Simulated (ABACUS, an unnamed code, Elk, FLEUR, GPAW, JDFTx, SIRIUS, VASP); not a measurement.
# One calculation of Pt, 9 ways

```
CELL_PARAMETERS angstrom
0.00000 1.96090 1.96090
1.96090 0.00000 1.96090
1.96090 1.96090 0.00000
ATOMIC_POSITIONS crystal
Pt 0.00000 0.00000 0.00000
```

Alike in all runs: task equation of state; functional PBEsol; k mesh 12 × 12 × 12; occupations fermi-dirac, width 0.05 eV; no spin polarisation; no spin-orbit coupling.

| program and potentials | plane-wave cutoff (eV) | notes | equilibrium volume (Å³/atom) | bulk modulus (GPa) |
| --- | --- | --- | --- | --- |
| SIRIUS, all-electron FP-LAPW, apw+lo standard | - | - | 15.04 | 286.4 |
| JDFTx, PseudoDojo-SR-PBEsol-0.4.1-standard with smoothed tails | 1143 | - | 15.02 | 287.2 |
| Elk, all-electron APW+lo, large basis | - | - | 15.05 | 286.0 |
| GPAW, PAW data sets generated for this functional | 600 | - | 15.03 | 282.9 |
| ABACUS, PseudoDojo NC SR 0.4.1 PBEsol standard, plane waves | 1143 | - | 15.02 | 287.3 |
| SIRIUS, PseudoDojo 0.4.1 PBEsol standard (scalar relativistic) | 1152 | - | 15.02 | 287.3 |
| VASP, PBE PAW files Pt, 520 eV | 520 | potentials made for PBE | 15.03 | 287.6 |
| FLEUR, all-electron, FLAPW | - | - | 15.05 | 287.0 |
| unnamed code, all-electron LAPW, scalar-relativistic | - | - | 15.05 | 286.2 |

The equilibrium volume spans 15.02 (JDFTx, PseudoDojo-SR-PBEsol-0.4.1-standard with smoothed tails) to 15.05 Å³/atom (FLEUR, all-electron, FLAPW), with all-electron results at 15.04 to 15.05. The bulk modulus spans 282.9 (GPAW, PAW data sets generated for this functional) to 287.6 GPa (VASP, PBE PAW files Pt, 520 eV), with all-electron results at 286.0 to 287.0. For a metal such a mesh isn't converged, which the comparison doesn't need.

The functional is the same throughout but for its coding, so the spread measures potentials, basis and numerics; runs on potential files found faulty are left out.

Wall-clock times: PBEsol equation of state in the unnamed code, 78 s on one thread. Each time covers all that its run computed. The hosts were shared, so the times are rough. The unnamed code was a development build.
